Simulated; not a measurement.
Crystal: CdO2.

```xyz
3
Lattice="3.4762 0.0000 0.0000 -1.7381 3.0105 0.0000 0.0000 0.0000 4.1481" Properties=species:S:1:pos:R:3 pbc="T T T"
Cd    0.0000    0.0000    0.0000
O     0.0000    2.0070    1.0130
O     1.7381    1.0035    3.1350
```

The cell comes from a database or a generator and needn't be the stable form of this composition.

| Item | Value |
| --- | --- |
| Program | unnamed code |
| Task | relaxation of cell and atoms |
| Functional | PBEsol |
| Dispersion | D3(BJ) |
| Potentials or basis | built-in PAW |
| Cutoff | 420 eV (not typed: the program's choice for these potentials) |
| k mesh | 9 × 9 × 7 |
| Occupations | fermi-dirac, width 0.05 eV |
| Spin | no spin polarisation |

At the start: volume 14.47 Å³/atom.

Task: How do energy, volume and symmetry change on relaxing?

Result: It ends after 10 steps and the volume is 11.39 Å³/atom (-21.3 %); space group P-3m1 (No. 164, to 0.05 Å).

Step by step:
| step | energy change (eV) | largest force (eV/Å) | volume (Å³) |
| --- | --- | --- | --- |
| 1 | 0.0000 | 0.3156 | 43.41 |
| 2 | -0.2821 | 0.0900 | 38.67 |
| 3 | -0.4011 | 0.1638 | 35.58 |
| 4 | -0.4309 | 0.0754 | 33.72 |
| 5 | -0.4333 | 0.0520 | 34.42 |
| 6 | -0.4335 | 0.0274 | 34.45 |
| 7 | -0.4337 | 0.0005 | 34.41 |
| 8 | -0.4214 | 0.0002 | 34.41 |
| 9 | -0.4230 | 0.0003 | 34.18 |
| 10 | -0.4219 | 0.0003 | 34.18 |

Final structure:
```cif
data_structure
_symmetry_space_group_name_H-M 'P 1'
_symmetry_Int_Tables_number 1
_cell_length_a 3.3373
_cell_length_b 3.3373
_cell_length_c 3.5440
_cell_angle_alpha 90.000
_cell_angle_beta 90.000
_cell_angle_gamma 120.000
_cell_volume 34.18
loop_
_atom_site_label
_atom_site_type_symbol
_atom_site_fract_x
_atom_site_fract_y
_atom_site_fract_z
_atom_site_occupancy
Cd1 Cd 0.00000 0.00000 0.00000 1
O1 O 0.33333 0.66667 0.28515 1
O2 O 0.66667 0.33333 0.71485 1
```

Caveat: the volume moved by over 15 %; the plane-wave basis is chosen anew once the cell has moved, so the energies of steps on either side of that aren't comparable; the pressure holds a Pulay correction of +0.8 GPa for the finite cutoff; pairwise dispersion overbinds metals, which lowers pressure and volume; the PAW data sets come from PBE, with cores solved anew for the run's functional, which leaves a small shift of forces and pressure.

The PBEsol+D3(BJ) cell relaxation behind this (3 atoms in its input) took 14 s on 2 threads of Arm Neoverse V2, with a peak memory of 0.37 GiB. The command was `dft run input.yaml --threads 2 --pin off --max-ram 5632MiB --backend cpu --events-out ev --progress --plain --runs-dir out`. The host was shared with other jobs. The program was a development build.
